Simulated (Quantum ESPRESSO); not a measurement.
**MoPt in Quantum ESPRESSO: the effect of target pressure**

Crystal: MoPt.

```
Pt Mo
1.0
     2.82147    0.00000    0.00000
    -1.41074    2.44347    0.00000
     0.00000    0.00000    4.52709
Pt Mo
1 1
Direct
  0.33333 0.66667 0.50000
  0.66667 0.33333 0.00000
```

The cell comes from a database or a generator and needn't be the stable form of this composition.

Alike in all runs:

| Property | Result |
| --- | --- |
| Program | Quantum ESPRESSO 7.5 |
| Task | relaxation of cell and atoms |
| Functional | PBEsol |
| Potentials or basis | GBRV 1.5 PBEsol |
| Cutoff | 707 eV |
| Density cutoff | 5633 eV |
| k mesh | 11 × 11 × 6 |
| Occupations | fermi-dirac, width 0.05 eV |
| Spin | no spin polarisation |

Each run relaxes the cell or the atoms first.

| target pressure | relaxed volume (Å³/atom) |
| --- | --- |
| 0 GPa | 14.95 |
| 2 GPa | 14.85 |
| 5 GPa | 14.71 |
| 10 GPa | 14.48 |
| 20 GPa | ? |
| 30 GPa | 13.75 |

Task: What does the run with target pressure 20 GPa give?

Result: Relaxed volume 14.09 Å³/atom.

Worked out: In Murnaghan's law V^(-B') rises as a straight line in P. The other rows fit best with B' = 4.7, V0 = 14.95 Å³/atom and B0 = 292 GPa, which gives 14.09 Å³/atom at 20 GPa, against the run's 14.09.

Run times: 6 timed runs behind this (PBEsol cell relaxation; inputs of 2 atoms) needed 53 to 59 s of wall time each (median 54 s), on 2 MPI ranks of Intel Xeon 6975P-C (Granite Rapids). Launch command: `OMP_NUM_THREADS=1 mpirun -n 2 pw.x -nk 2 -in pw.in > pw.out`. The hosts were shared with other jobs.
